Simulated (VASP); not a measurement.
# WS2 in VASP: settings compared

Aim: see how the results for WS2 move with the level of theory and the settings. Levels: PBE+D3(BJ), r2SCAN. Tasks: phonons, band structure.

All numbers are computed with VASP 6.6.1; they aren't measurements. Logs are shortened: lines on timing, memory, paths and dates and some standing lists are left out, and cuts for length are marked.

**1. The slab as given**

The cell holds a slab with vacuum, 9 atoms: a = 3.156 Å, b = 3.156 Å, c = 33.625 Å, α = 90.00°, β = 90.00°, γ = 120.00°.

**2. Phonons, PBE+D3(BJ)**

POSCAR reads:

```
WS2
1.0
    3.1561256143     -0.0000000000      0.0000000000
   -1.5780628072      2.7332849557      0.0000000000
    0.0000000000      0.0000000000     33.6250000000
  S               W
     6     3
Direct
     0.3333333300000021    0.6666666699999979    0.2723105646498177
     0.3333333300000021    0.6666666699999979    0.3660349466220147
     0.6666666699999979    0.3333333300000021    0.4531816292978916
     0.6666666699999979    0.3333333300000021    0.5468183707021084
     0.3333333300000021    0.6666666699999979    0.6339650533779854
     0.3333333300000021    0.6666666699999979    0.7276894353501823
     0.6666666699999979    0.3333333300000021    0.3192010153483770
     0.3333333300000021    0.6666666699999979    0.5000000000000000
     0.6666666699999979    0.3333333300000021    0.6807989846516229
```

INCAR.step1 reads:

```
PREC = Accurate ; ENCUT = 600
EDIFF = 1E-8 ; ISMEAR = 0
SIGMA = 0.03 ; LREAL = F
LASPH = T ; NELM = 80
ALGO = Normal ; ISIF = 2
LWAVE = F ; LCHARG = F
GGA = PE ; IVDW = 12
LATTICE_CONSTRAINTS = .TRUE. .TRUE. .FALSE. ; KPAR = 4
IBRION = 2 ; NSW = 40
EDIFFG = -0.002
```

INCAR.step2 reads:

```
PREC = Accurate ; ENCUT = 600
EDIFF = 1E-8 ; ISMEAR = 0
SIGMA = 0.03 ; LREAL = F
LASPH = T ; NELM = 80
ALGO = Normal ; ISIF = 2
LWAVE = F ; LCHARG = F
GGA = PE ; IVDW = 12
LATTICE_CONSTRAINTS = .TRUE. .TRUE. .FALSE. ; KPAR = 4
IBRION = 6 ; NFREE = 2
POTIM = 0.015 ; NSW = 1
```

KPOINTS reads:

```
Automatic mesh
0
Gamma
  12 12 1
```

Potentials or basis: VASP PAW PBE potentials, release 64 (S, W_sv).

The run is started by

```sh
cat potpaw_PBE.64/S/POTCAR potpaw_PBE.64/W_sv/POTCAR > POTCAR
cp INCAR.step1 INCAR
mpirun -np 4 vasp_std > vasp.out
cp CONTCAR POSCAR
cp INCAR.step2 INCAR
mpirun -np 4 vasp_std > vasp.out
```

OUTCAR:

```text
PREC = Accurate
   ENCUT = 600
   EDIFF = 1E-8
   ISMEAR = 0
   LREAL = F
   LASPH = T
   NELM = 80
   ISIF = 2
   GGA = PE
   IVDW = 12
   IBRION = 6
   NFREE = 2
   POTIM = 0.015
   NSW = 1
 IVDW          = 12

 ion  position               nearest neighbor table
   1  0.333  0.667  0.272-   7 2.41   7 2.41   7 2.41
   2  0.333  0.667  0.366-   7 2.41   7 2.41   7 2.41
   3  0.667  0.333  0.453-   8 2.41   8 2.41   8 2.41
   4  0.667  0.333  0.547-   8 2.41   8 2.41   8 2.41
   5  0.333  0.667  0.634-   9 2.41   9 2.41   9 2.41
   6  0.333  0.667  0.728-   9 2.41   9 2.41   9 2.41
   7  0.667  0.333  0.319-   2 2.41   2 2.41   2 2.41   1 2.41   1 2.41   1 2.41
   8  0.333  0.667  0.500-   3 2.41   4 2.41   3 2.41   4 2.41   3 2.41   4 2.41
   9  0.667  0.333  0.681-   5 2.41   5 2.41   5 2.41   6 2.41   6 2.41   6 2.41

  LATTYP: Found a hexagonal cell.
 ALAT       =     3.1561256143
 C/A-ratio  =    10.6538852090

  Lattice vectors:

 A1 = (   3.1561256143,   0.0000000000,   0.0000000000)
 A2 = (  -1.5780628072,   2.7332849557,   0.0000000000)
 A3 = (   0.0000000000,   0.0000000000,  33.6250000000)

Analysis of symmetry for initial positions (statically):
=====================================================================
 Subroutine PRICEL returns:
 Original cell was already a primitive cell.

 Routine SETGRP: Setting up the symmetry group for a
 hexagonal supercell.

 Subroutine GETGRP returns: Found 12 space group operations
 (whereof 12 operations were pure point group operations)
 out of a pool of 24 trial point group operations.

The static configuration has the point symmetry D_3h.

Analysis of symmetry for dynamics (positions and initial velocities):
=====================================================================
 Subroutine PRICEL returns:
 Original cell was already a primitive cell.

 Routine SETGRP: Setting up the symmetry group for a
 hexagonal supercell.

 Subroutine GETGRP returns: Found 12 space group operations
 (whereof 12 operations were pure point group operations)
 out of a pool of 24 trial point group operations.

The dynamic configuration has the point symmetry D_3h.

 Subroutine INISYM returns: Found 12 space group operations
 (whereof 12 operations are pure point group operations),
 and found     1 'primitive' translations

----------------------------------------------------------------------------------------

                                     Primitive cell

  volume of cell :     290.0691

  direct lattice vectors                    reciprocal lattice vectors
     3.156125614  0.000000000  0.000000000     0.316844170  0.182930067  0.000000000
    -1.578062807  2.733284956  0.000000000     0.000000000  0.365860134  0.000000000
     0.000000000  0.000000000 33.625000000     0.000000000  0.000000000  0.029739777

  length of vectors
     3.156125614  3.156125611 33.625000000     0.365860134  0.365860134  0.029739777

  position of ions in fractional coordinates (direct lattice)
     0.333333330  0.666666670  0.272306419
     0.333333330  0.666666670  0.366038339
     0.666666670  0.333333330  0.453181856
     0.666666670  0.333333330  0.546818144
     0.333333330  0.666666670  0.633961661
     0.333333330  0.666666670  0.727693581
     0.666666670  0.333333330  0.319199696
     0.333333330  0.666666670  0.500000000
     0.666666670  0.333333330  0.680800304

  ion indices of the primitive-cell ions
   primitive index   ion index
                 1           1
                 2           2
                 3           3
                 4           4
                 5           5
[... 53 lines left out ...]
   number of dos      NEDOS =    301   number of ions     NIONS =      9
   total plane-waves  NPLWV = 211680
   dimension x,y,z NGX =    28 NGY =   28 NGZ =  270
   dimension x,y,z NGXF=    56 NGYF=   56 NGZF=  540
   ions per type =               6   3
   NGX,Y,Z   is equivalent  to a cutoff of  14.75, 14.75, 13.35 a.u.
   NGXF,Y,Z  is equivalent  to a cutoff of  29.50, 29.50, 26.70 a.u.
 SYSTEM =  unknown system
   PREC   = accura    normal or accurate (medium, high low for compatibility)
   ISTART =      0    job   : 0-new  1-cont  2-samecut
   ICHARG =      2    charge: 1-file 2-atom 10-const
   ISPIN  =      1    spin polarized calculation?
   LNONCOLLINEAR =      F non collinear calculations
   LSORBIT =      F    spin-orbit coupling
   LASPH  =      T    aspherical Exc in radial PAW
   ENCUT  =  600.0 eV  44.10 Ry    6.64 a.u.   6.30  6.30 67.16*2*pi/ulx,y,z
   NELM   =     80;   NELMIN=  2; NELMDL=  0     # of ELM steps
   EDIFF  = 0.1E-07   stopping-criterion for ELM
   LREAL  =      F    real-space projection
   EDIFFG = 0.1E-06   stopping-criterion for IOM
   NSW    =    145    number of steps for IOM
   IBRION =      6    ionic relax: 0-MD 1-quasi-New 2-CG
   NFREE  =      2    steps in history (QN), initial steepest desc. (CG)
   ISIF   =      2    stress and relaxation
   ISYM   =      2    0-nonsym 1-usesym 2-fastsym
   POTIM  = 0.0150    time-step for ionic-motion
   TEBEG  =    0.0;   TEEND  =   0.0 temperature during run
   PSTRESS=    0.0 pullay stress
   NELECT =      78.0000    total number of electrons
   NUPDOWN=      -1.0000    fix difference up-down
   EMIN   =  10.00;   EMAX   =-10.00  energy-range for DOS
   EFERMI =   0.00;   METHOD = LEGACY
   ISMEAR =     0;   SIGMA  =   0.03  broadening in eV -4-tet -1-fermi 0-gaus
   EFERMI_NEDOS =   21; number of points for ismear=-14 and -15
   IALGO  =     38    algorithm
   IMIX   =      4    mixing-type and parameters
     AMIX     =   0.40;   BMIX     =  1.00
     AMIX_MAG =   1.60;   BMIX_MAG =  1.00
  volume/ion in A,a.u.               =      32.23       217.50
  Fermi-wavevector in a.u.,A,eV,Ry     =   1.056670  1.996816 15.191593  1.116551
  Thomas-Fermi vector in A             =   2.191914
   LORBIT       =      0    0 simple, 1 ext, 2 COOP (PROOUT), +10 PAW based schemes
   GGA     = PE    functional components
   LHFCALC =     F    Hartree Fock is set to
   AEXX    =    0.0000 exact exchange contribution
   IVDW    =    12    specifies the selected vdW correction
   LEPSILON=     F    determine dielectric tensor
   LRPA    =     F    only Hartree local field effects (RPA)
 finite differences with symmetry
 non-spin polarized calculation
 Gauss-broadening in eV      SIGMA  =   0.03
  energy-cutoff  :      600.00
  volume of cell :      290.07
 maximum number of plane-waves:      9713
 NGX is ok and might be reduce to    28
   NGX = 13   NGY = 13   NGZ =135

--------------------------------------- Ionic step        1  -------------------------------------------

 number of electron      77.9999997 magnetization

 Free energy of the ion-electron system (eV)
  ---------------------------------------------------
  ext. energy  EPLUGINS =         0.00000000
  ---------------------------------------------------
  free energy    TOTEN  =       -70.85985814 eV

  energy without entropy =      -70.85985814  energy(sigma->0) =      -70.85985814

------------------------ aborting loop because EDIFF is reached ----------------------------------------

 Edisp (eV)   -3.51905

 E8    (eV) :    -1.5118
[... 126 lines left out ...]
  FREE ENERGIE OF THE ION-ELECTRON SYSTEM (eV)
  ---------------------------------------------------
  free  energy   TOTEN  =       -74.3777383724 eV

  energy  without entropy=      -74.3777383724  energy(sigma->0) =      -74.37773837

[... ionic steps 4 to 18 ...]

--------------------------------------- Ionic step       19  -------------------------------------------

 number of electron      77.9999997 magnetization

------------------------ aborting loop because EDIFF is reached ----------------------------------------
[... 89 lines left out ...]
--------------------------------------- Ionic step       21  -------------------------------------------

 number of electron      77.9999997 magnetization

 Free energy of the ion-electron system (eV)
  ---------------------------------------------------
  ext. energy  EPLUGINS =         0.00000000
  ---------------------------------------------------
  free energy    TOTEN  =       -70.85617134 eV

  energy without entropy =      -70.85617134  energy(sigma->0) =      -70.85617134

 E-fermi :   2.0259     XC(G=0):  -6.3170

 val. band max:        1.7689596318   @ k =   0.0000   0.0000   0.0000
 cond. band min:       2.9135198986   @ k =   0.1667   0.1667   0.0000
 fundamental gap:      1.1445602668
 Fermi energy:         2.0258590849

 k-point     1 :       0.0000    0.0000    0.0000
  band No.  band energies     occupation
      1     -72.7790      2.00000
      2     -72.7713      2.00000
      3     -72.7592      2.00000
      4     -37.0337      2.00000
      5     -37.0272      2.00000
      6     -37.0140      2.00000
[... 960 lines left out ...]
  FREE ENERGIE OF THE ION-ELECTRON SYSTEM (eV)
  ---------------------------------------------------
  free  energy   TOTEN  =       -74.3752237024 eV

  energy  without entropy=      -74.3752237024  energy(sigma->0) =      -74.37522370

 INTERNAL STRAIN TENSORS FROM DISPLACED ATOMS
 ============================================

 INTERNAL STRAIN TENSOR FOR ION    1 for displacements in x,y,z  (eV/Angst):
          X           Y           Z          XY          YZ          ZX
  --------------------------------------------------------------------------------
  x     0.00000    -0.00000     0.00000    -3.49214    -0.00000    15.71109
  y    -3.49214     3.49214     0.00000    -0.00000    15.71110    -0.00000
  z    11.27004    11.27004    31.40180    -0.00000     0.00000    -0.00000

 INTERNAL STRAIN TENSOR FOR ION    9 for displacements in x,y,z  (eV/Angst):
          X           Y           Z          XY          YZ          ZX
  --------------------------------------------------------------------------------
  x    -0.00000     0.00000    -0.00000     7.00710     0.00000    -0.21626
  y     7.00710    -7.00710     0.00000     0.00000    -0.21626     0.00000
  z    -0.04353    -0.04353    -0.25886     0.00000    -0.00000     0.00000

 Eigenvectors and eigenvalues of the dynamical matrix
   1 f  =   13.085187 THz    82.216657 2PiTHz  436.474867 cm-1    54.115962 meV
   2 f  =   13.016098 THz    81.782557 2PiTHz  434.170303 cm-1    53.830233 meV
   3 f  =   12.955695 THz    81.403034 2PiTHz  432.155478 cm-1    53.580426 meV
   4 f  =   12.504298 THz    78.566822 2PiTHz  417.098490 cm-1    51.713599 meV
   5 f  =   12.376323 THz    77.762730 2PiTHz  412.829693 cm-1    51.184336 meV
   6 f  =   12.323169 THz    77.428753 2PiTHz  411.056665 cm-1    50.964508 meV
[... 16 lines left out ...]
  23 f  =    0.420915 THz     2.644685 2PiTHz   14.040205 cm-1     1.740763 meV
  24 f  =    0.420915 THz     2.644685 2PiTHz   14.040205 cm-1     1.740763 meV
  25 f/i=    0.000542 THz     0.003403 2PiTHz    0.018068 cm-1     0.002240 meV
  26 f/i=    0.000601 THz     0.003778 2PiTHz    0.020058 cm-1     0.002487 meV
  27 f/i=    0.000601 THz     0.003778 2PiTHz    0.020058 cm-1     0.002487 meV

 ELASTIC MODULI CONTR FROM IONIC RELAXATION (kBar)
 Direction    XX          YY          ZZ          XY          YZ          ZX
 --------------------------------------------------------------------------------
 XX        -252.1289   -172.3301   -589.2463      0.0000     -0.0000     -0.0000
 YY        -172.3301   -252.1289   -589.2463      0.0000      0.0000      0.0000
 ZZ        -589.2463   -589.2463  -1713.2387      0.0000      0.0000      0.0000
 XY           0.0000      0.0000      0.0000    -39.8994      0.0000      0.0000
 YZ          -0.0000      0.0000      0.0000      0.0000   -852.6442      0.0000
 ZX          -0.0000      0.0000      0.0000      0.0000      0.0000   -852.6435
 --------------------------------------------------------------------------------
```

Run time: 50 min. Hardware: 4 MPI ranks of Intel Xeon 6975P-C (Granite Rapids), shared host; peak memory 1.6 GiB.

What came out:

```yaml
Highest_phonon_frequency_at_Γ_LO-TO_splitting_left_out: 436 cm⁻¹
Dispersion_energy_per_atom: -0.391 eV
```

Phonon frequencies in cm⁻¹ (negative: imaginary):
| q point | frequencies |
| --- | --- |
| (0.000, 0.000, 0.000) | 0 0 0 14 14 25 25 25 43 291 291 292 292 293 293 350 350 350 350 350 350 411 413 417 432 434 436 |

Spin-orbit coupling is left out, which matters for the levels of W.

**3. Band structure, PBE+D3(BJ)**

INCAR reads:

```
SYSTEM = WS2
  ALGO = Normal
  DIPOL = 0.5 0.5 0.500
  EDIFF = 1E-6
  ENCUT = 520
  GGA = PE
  IDIPOL = 3
  ISIF = 2
  ISMEAR = 0
  IVDW = 12
  KPAR = 4
  LASPH = .TRUE.
  LCHARG = .FALSE.
  LDIPOL = .TRUE.
  LMAXMIX = 4
  LREAL = .FALSE.
  LVACPOTAV = .TRUE.
  LVHAR = .TRUE.
  LWAVE = .FALSE.
  NBANDS = 49
  NELM = 80
  PREC = Accurate
  SIGMA = 0.03
```

KPOINTS reads:

```
k-points
0
G
  12 12 1
  0 0 0
```

POSCAR, as its differences from that of step 2:

```diff
@@ -1,2 +1,2 @@
-WS2
+WS2                                     
 1.0
@@ -5,3 +5,3 @@
     0.0000000000      0.0000000000     33.6250000000
-  S               W
+  S               W             
      6     3
```

KPOINTS_OPT reads:

```
explicit points
67
Reciprocal
 0.0000000000  0.0000000000  0.0000000000 1
 0.0357142900  0.0000000000  0.0000000000 1
 0.0714285700  0.0000000000  0.0000000000 1
 0.1071428600  0.0000000000  0.0000000000 1
 0.1428571400  0.0000000000  0.0000000000 1
 0.1785714300  0.0000000000  0.0000000000 1
 0.2142857100  0.0000000000  0.0000000000 1
 0.2500000000  0.0000000000  0.0000000000 1
 0.2857142900  0.0000000000  0.0000000000 1
 0.3214285700  0.0000000000  0.0000000000 1
 0.3571428600  0.0000000000  0.0000000000 1
 0.3928571400  0.0000000000  0.0000000000 1
 0.4285714300  0.0000000000  0.0000000000 1
 0.4642857100  0.0000000000  0.0000000000 1
 0.5000000000  0.0000000000  0.0000000000 1
 0.4791666700  0.0416666700  0.0000000000 1
 0.4583333300  0.0833333300  0.0000000000 1
 0.4375000000  0.1250000000  0.0000000000 1
 0.4166666700  0.1666666700  0.0000000000 1
 0.3958333300  0.2083333300  0.0000000000 1
 0.3750000000  0.2500000000  0.0000000000 1
 0.3541666700  0.2916666700  0.0000000000 1
 0.3333333300  0.3333333300  0.0000000000 1
 0.3137254900  0.3137254900  0.0000000000 1
 0.2941176500  0.2941176500  0.0000000000 1
 0.2745098000  0.2745098000  0.0000000000 1
 0.2549019600  0.2549019600  0.0000000000 1
 0.2352941200  0.2352941200  0.0000000000 1
 0.2156862700  0.2156862700  0.0000000000 1
 0.1960784300  0.1960784300  0.0000000000 1
 0.1764705900  0.1764705900  0.0000000000 1
 0.1568627500  0.1568627500  0.0000000000 1
 0.1372549000  0.1372549000  0.0000000000 1
 0.1176470600  0.1176470600  0.0000000000 1
 0.0980392200  0.0980392200  0.0000000000 1
 0.0784313700  0.0784313700  0.0000000000 1
 0.0588235300  0.0588235300  0.0000000000 1
 0.0392156900  0.0392156900  0.0000000000 1
 0.0196078400  0.0196078400  0.0000000000 1
 0.0000000000  0.0000000000  0.0000000000 1
 0.0000000000  0.0000000000  0.0000000000 1
 0.0060733500 -0.0030366800  0.0000000000 1
-0.0060733500  0.0030366800  0.0000000000 1
 0.0177139500 -0.0088569700  0.0000000000 1
-0.0177139500  0.0088569700  0.0000000000 1
 0.0000000000  0.0052596800  0.0000000000 1
-0.0000000000 -0.0052596800  0.0000000000 1
 0.0000000000  0.0153407300  0.0000000000 1
-0.0000000000 -0.0153407300  0.0000000000 1
 0.5000000000  0.0000000000  0.0000000000 1
 0.5060733500 -0.0030366800  0.0000000000 1
 0.4939266500  0.0030366800  0.0000000000 1
 0.5177139500 -0.0088569700  0.0000000000 1
 0.4822860500  0.0088569700  0.0000000000 1
 0.5000000000  0.0052596800  0.0000000000 1
 0.5000000000 -0.0052596800  0.0000000000 1
 0.5000000000  0.0153407300  0.0000000000 1
 0.5000000000 -0.0153407300  0.0000000000 1
 0.3333333300  0.3333333300  0.0000000000 1
 0.3394066800  0.3302966500  0.0000000000 1
 0.3272599800  0.3363700100  0.0000000000 1
 0.3510472800  0.3244763600  0.0000000000 1
 0.3156193800  0.3421903000  0.0000000000 1
 0.3333333300  0.3385930100  0.0000000000 1
 0.3333333300  0.3280736500  0.0000000000 1
 0.3333333300  0.3486740600  0.0000000000 1
 0.3333333300  0.3179926000  0.0000000000 1
```

Potentials or basis: VASP PAW PBE potentials, release 64 (S, W_sv).

The run is started by

```sh
cat potpaw_PBE.64/S/POTCAR potpaw_PBE.64/W_sv/POTCAR > POTCAR
mpirun -np 4 vasp_std > vasp.out
```

Run time: 2.6 min. Hardware: 4 MPI ranks of Intel Xeon 6975P-C (Granite Rapids), shared host; peak memory 0.59 GiB.

It converged, with:

```
Free energy                            : -74.3763 eV
Largest force                          : 0.004 eV/Å
Band gap on the k mesh                 : 1.15 eV, indirect (least direct gap 1.86 eV)
Band gap along the path                : 1.15 eV, indirect (least direct gap 1.86 eV)
Dispersion energy per atom             : -0.391 eV
Ionisation potential of the upper face : 5.12 eV
```

Forces on the atoms (eV/Å):
```
S    0.000  0.000 -0.004
S    0.000  0.000  0.004
S    0.000  0.000 -0.001
S    0.000  0.000  0.001
S    0.000  0.000 -0.004
S    0.000  0.000  0.004
W    0.000  0.000 -0.001
W    0.000  0.000  0.000
W    0.000  0.000  0.001
```

Levels at points of the mesh, in eV from the valence-band top:
```tsv
k point	band 37	band 38	band 39	band 40	band 41	band 42
(0.00, 0.00, 0.00)	-0.96	-0.36	0.00	2.37	2.37	2.38
(0.50, 0.00, 0.00)	-1.61	-1.51	-1.45	2.40	2.43	2.44
```

Caveat: spin-orbit coupling is left out, which moves the levels of the heavy elements. Expect the measured gap to be larger: semilocal functionals such as PBE lack the derivative discontinuity.

**4. Band structure, PBE+D3(BJ), spin-orbit coupling, no magnetisation**

INCAR, as its differences from that of step 3:

```diff
@@ -6,2 +6,3 @@
   GGA = PE
+  GGA_COMPAT = .FALSE.
   IDIPOL = 3
@@ -15,3 +16,5 @@
   LMAXMIX = 4
+  LORBIT = 11
   LREAL = .FALSE.
+  LSORBIT = .TRUE.
   LVACPOTAV = .TRUE.
@@ -19,3 +22,4 @@
   LWAVE = .FALSE.
-  NBANDS = 49
+  MAGMOM = 0 0 0 0 0 0 0 0 0 0 0 0 0 0 0 0 0 0 0 0 0 0 0 0 0 0 0
+  NBANDS = 99
   NELM = 80
```

KPOINTS is that of step 3.

POSCAR is that of step 3.

KPOINTS_OPT is that of step 3.

The run is started by

```sh
cat potpaw_PBE.64/S/POTCAR potpaw_PBE.64/W_sv/POTCAR > POTCAR
mpirun -np 4 vasp_ncl > vasp.out
```

Run time: 19 min. Hardware: 4 MPI ranks of Intel Xeon 6975P-C (Granite Rapids), shared host; peak memory 2.3 GiB.

The run converged. Its results:

* Free energy: -76.6479 eV
* Largest force: 0.031 eV/Å
* Valence electrons inside the program's atomic spheres: S 3.72, 3.73; W 12.05
* Dispersion energy per atom: -0.391 eV
* Work function of the upper face: 4.80 eV
* Work function of the lower face: 4.80 eV

Forces on the atoms (eV/Å):
```
S    0.000  0.000 -0.029
S    0.000  0.000  0.031
S    0.000  0.000 -0.028
S    0.000  0.000  0.028
S    0.000  0.000 -0.031
S    0.000  0.000  0.029
W    0.000  0.000 -0.001
W    0.000  0.000  0.000
W    0.000  0.000  0.001
```

(Part 1 of 2 ends here.)
